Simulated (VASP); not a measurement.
# RuF3 under changes of volume

One of the cells (21.741 Å³/atom); the others are scaled copies at fixed shape and fractional positions:

```
CELL_PARAMETERS angstrom
3.11997 -4.49391 0.00000
3.11997 4.49391 0.00000
-1.26579 0.00000 6.20259
ATOMIC_POSITIONS crystal
Ru 0.00000 0.00000 0.00000
Ru 0.00000 0.00000 0.50000
F 0.12732 0.32050 0.38406
F 0.85255 0.14745 0.75000
F 0.67950 0.87268 0.11594
F 0.87268 0.67950 0.61594
F 0.14745 0.85255 0.25000
F 0.32050 0.12732 0.88406
```

The cell comes from a database or a generator and needn't be the stable form of this composition.

```yaml
Program: VASP 6.6.1
Functional: PBE
Potentials_or_basis: VASP PAW PBE potentials, release 64 (Ru_pv, F)
Cutoff: 520 eV
k_mesh: 6 × 6 × 5
Occupations: fermi-dirac, width 0.05 eV
Spin: no spin polarisation
```

| volume (Å³/atom) | energy over the lowest point (meV/atom) | pressure (GPa) | largest force (eV/Å) |
| --- | --- | --- | --- |
| 20.036 | ? | ? | ? |
| 20.463 | 0.00 | 0.0 | 0.764 |
| 20.889 | 1.48 | -1.4 | 0.505 |
| 21.741 | 15.01 | -3.9 | 0.781 |
| 22.168 | 26.27 | -4.9 | 0.966 |
| 22.594 | 40.09 | -5.8 | 1.135 |

What does the run at 20.036 Å³/atom give?

Energy over the lowest point 2.63 meV/atom; pressure 1.7 GPa; largest force 1.105 eV/Å.

Worked out: A Birch-Murnaghan fit of order 3 (a polynomial in V^(-2/3)) to the other rows has its minimum at 20.51 Å³/atom with B0 = V·E''(V) = 73 GPa and B' = 4.8 at fixed shape and positions, which overstates the stiffness. It gives 2.64 meV/atom at 20.036 Å³/atom, against the run's 2.63, and -dE/dV = 1.8 GPa, against 1.7.

Energies are extrapolated to zero smearing.

Caveats: forces of over 1 eV/Å show positions far from the minimum, so gaps and moduli don't describe the material at rest (some runs).

Cost: 6 timed runs behind this (PBE equation of state; inputs of 8 atoms) needed 4.3 to 5.1 min of wall time each (median 4.7 min), on one MPI rank of AMD EPYC 9R45 (Zen 5). Launch command: `mpirun -np 1 vasp_std > vasp.out`. The hosts were shared with other jobs.
